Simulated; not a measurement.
The system is YSi.

```
Y Si
1.0
     2.14330   -5.28377    0.00000
     2.14330    5.28377    0.00000
     0.00000    0.00000    3.83365
Y Si
2 2
Cartesian
  2.1433 -3.7977 0.9584
  2.1433 3.7977 2.8752
  2.1433 -0.7981 0.9584
  2.1433 0.7981 2.8752
```

The cell is a database's computed one.

```yaml
Program: an electronic-structure code
Task: relaxation of cell and atoms
Functional: PBEsol
Potentials_or_basis: built-in PAW
Cutoff: "420 eV (not typed: the program's choice for these potentials)"
k_mesh: 7 × 7 × 7
Occupations: fermi-dirac, width 0.05 eV
Spin: no spin polarisation
Hubbard_terms: Y d U = 6 eV
```

At the start: volume 21.71 Å³/atom.

**Question.** Where does the relaxation end?

**Answer.** It ends after 7 steps and the volume is 23.43 Å³/atom (+7.9 %); space group Cmcm (No. 63, to 0.05 Å).

The path:
| step | energy change (eV) | largest force (eV/Å) | volume (Å³) |
| --- | --- | --- | --- |
| 1 | 0.0000 | 0.2586 | 86.83 |
| 2 | -0.0643 | 0.3557 | 96.95 |
| 3 | -0.1104 | 0.1498 | 93.71 |
| 4 | -0.1153 | 0.0847 | 93.62 |
| 5 | -0.1176 | 0.0027 | 93.64 |
| 6 | -0.1176 | 0.0006 | 93.70 |
| 7 | -0.1185 | 0.0008 | 93.70 |

Final structure:
```xyz
4
Lattice="2.1789 -5.4426 0.0000 2.1789 5.4426 0.0000 0.0000 0.0000 3.9507" Properties=species:S:1:pos:R:3 pbc="T T T"
Y     2.1789   -3.9131    0.9877
Y     2.1789    3.9131    2.9631
Si    2.1789   -0.8600    0.9877
Si    2.1789    0.8600    2.9631
```

Caveat: the plane-wave basis is chosen anew once the cell has moved, so the energies of steps on either side of that aren't comparable; U without spin polarisation on a metal has little footing; the PAW data sets come from PBE, with cores solved anew for the run's functional, which leaves a small shift of forces and pressure; the U is typed as a test and isn't derived for this compound.

Time and hardware: the PBEsol+U cell relaxation behind this (4 atoms in its input) took 11 s of wall time on 2 threads of AMD EPYC 9R45 (Zen 5), with a peak memory of 0.6 GiB. The command was `dft run input.yaml --threads 2 --pin off --max-ram 5632MiB --backend cpu --events-out ev --progress --plain --runs-dir out`. The host was shared with other jobs. The program was a development build.
